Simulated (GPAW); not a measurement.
Write an ASE script for GPAW 26.7.0 that does the following.

* Task: relaxation of cell and atoms
* Functional: PBEsol
* Dispersion: D4
* Potentials or basis: PAW data sets generated in the run's folder for this functional
* Cutoff: 800 eV
* Basis: pw
* k mesh: 10 × 10 × 8
* Occupations: fermi-dirac, width 0.05 eV
* Spin: no spin polarisation
* Maxiter: 150
* Optimizer: BFGS
* Fmax: 0.01 eV/Å
* Max steps: 40
* Convergence: density=1e-05 forces=0.0001

NbB2:

```
Nb B
1.0
     3.08600    0.00000    0.00000
    -1.54300    2.67255    0.00000
     0.00000    0.00000    3.30600
Nb B
1 2
Direct
  0.00000 0.00000 0.00000
  0.66667 0.33333 0.50000
  0.33333 0.66667 0.50000
```

One way to write it, as run:

run.py

```python
from ase import Atoms
from ase.calculators.mixing import SumCalculator
from ase.filters import FrechetCellFilter
from ase.io import write
from ase.optimize import BFGS
from dftd4.ase import DFTD4
from gpaw import GPAW, PW, setup_paths

setup_paths.insert(0, '.')

atoms = Atoms(['Nb', 'B', 'B'],
              cell=[[3.086, 0.0, 0.0],
                    [-1.543, 2.6725543961, 0.0],
                    [0.0, 0.0, 3.306]],
              scaled_positions=[[0.0, 0.0, 0.0],
                                [0.6666666667, 0.3333333333, 0.5],
                                [0.3333333333, 0.6666666667, 0.5]],
              pbc=True)

calc = GPAW(mode=PW(800),
            xc='PBEsol',
            kpts={'size': (10, 10, 8), 'gamma': True},
            occupations={'name': 'fermi-dirac', 'width': 0.05},
            nbands=21,
            convergence={'density': 1e-05, 'forces': 0.0001},
            maxiter=150,
            txt='gpaw.txt')
atoms.calc = SumCalculator([calc, DFTD4(method='pbesol')])
opt = BFGS(FrechetCellFilter(atoms), trajectory='relax.traj', logfile='-')
done = opt.run(fmax=0.01, steps=40)
calc.write('gs.gpw')
write('result.traj', atoms)
print('Converged:', done)
print('Cell:', atoms.cell.cellpar().round(4))
print('Volume:', round(atoms.get_volume(), 4))
print(atoms.get_scaled_positions().round(5))
```

Potentials or basis: PAW data sets generated in the run's folder for this functional, pw.

Run with:

```sh
$ gpaw-setup -f PBEsol B Nb
$ OMP_NUM_THREADS=1 python run.py
```

Results of the run:

The relaxed volume is 8.93 Å³/atom and the relaxed cell is a = 3.082 Å, b = 3.082 Å, c = 3.259 Å, α = 90.00°, β = 90.00°, γ = 120.00°. The space group after relaxing (to 0.05 Å) is P6/mmm (No. 191), the energy gained by relaxing is 3.1 meV/atom and the ionic steps are 5. The pressure after relaxing is 0.0 GPa and the band gap on the k mesh is none (metal or under the smearing width). The dispersion energy per atom is -0.226 eV.

Caveat: the real-space grid changes only in steps as the cell moves; pairwise dispersion overbinds metals, which lowers pressure and volume.

It took 6.1 min on 1 thread of Arm Neoverse V1, on a shared host, peak memory 0.41 GiB.
